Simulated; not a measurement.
# How much do the gradients of Zn8B3H3O14 depend on the method?

Cell: a Materials Project structure (computed, not necessarily an observed phase).

Space group R32:H (No. 155); a = 8.2388, c = 17.8756 Å, γ = 120.00°.

| site | Wyckoff | site symmetry | x | y | z |
| --- | --- | --- | --- | --- | --- |
| Zn1 | 6c | 3. | 0.0000 | 0.0000 | 0.4082 |
| Zn2 | 18f | 1 | 0.7694 | 0.9773 | 0.7479 |
| B | 9e | .2 | 0.2981 | 0.0000 | 0.5000 |
| H | 9d | .2 | 0.6667 | 0.1936 | 0.3333 |
| O15 | 9d | .2 | 0.4098 | 0.3333 | 0.3333 |
| O16 | 6c | 3. | 0.0000 | 0.0000 | 0.7035 |
| O18 | 18f | 1 | 0.9028 | 0.1664 | 0.5550 |
| O20 | 9e | .2 | 0.5323 | 0.5323 | 0.5000 |

One atom of each set is listed; the run and its k-mesh use a cell of 28 atoms with edges of 7.62, 7.62, 7.62 Å.

First run. Computed with an electronic-structure code: DFT, PBE, plane waves and PAW, scalar-relativistic, 420 eV cutoff, Γ-centred 3×3×3 k-points, Fermi–Dirac smearing 0.02 eV.

| site | V_zz (10²¹ V/m²) | η |
| --- | --- | --- |
| Zn1 | -1.29 | 0.00 |
| Zn2 | 1.49 | 0.94 |
| B | 2.43 | 0.07 |
| H | 4.71 | 0.06 |
| O15 | 13.77 | 0.87 |
| O16 | 1.73 | 0.00 |
| O18 | -7.80 | 0.41 |
| O20 | 5.51 | 0.96 |

Second run. The same atoms and settings, except that the functional is r2SCAN and the cutoff is 500 eV.

Question: Given the first result, estimate the second.

Answer: 

| site | V_zz | η | change of V_zz |
| --- | --- | --- | --- |
| Zn1 | -1.28 | 0.00 | +0.01 |
| Zn2 | 1.53 | 0.91 | +0.04 |
| B | 2.59 | 0.07 | +0.16 |
| H | 4.64 | 0.06 | -0.07 |
| O15 | 14.15 | 0.80 | +0.38 |
| O16 | 1.70 | 0.00 | -0.03 |
| O18 | -7.71 | 0.45 | +0.09 |
| O20 | 5.56 | 0.80 | +0.05 |

The largest change of V_zz is on O15, from 13.77 to 14.15. In per cent, |V_zz| changes by -1 to +3 on Zn, +7 on B, -1 on H, -1 to +3 on O (all sites that start above 0.5). Where |V_zz| stays above 0.1, η moves most on O20, from 0.96 to 0.80.

For the second run: At this cell the r2SCAN pressure is -5 GPa, so with r2SCAN the cell would shrink if it were relaxed. The entry's cell may itself be off. The largest force is 0.6 eV/Å, so the atoms aren't at the calculated equilibrium and relaxing them would move these values. With these PAW files V_zz is typically within 2 to 3 % of all-electron values, but misses above 10 % occur on Zn.

Of two timed runs behind this (inputs of 28 atoms), the shorter needed 24 s of wall time and the longer 50 s, on one thread of Intel Xeon 6975P-C (Granite Rapids). Launch command: `dft run input.yaml --threads 1 --pin off --max-ram 2560MiB --backend cpu --events-out ev --progress --plain --runs-dir out`. The hosts were shared, and the program was a development build.
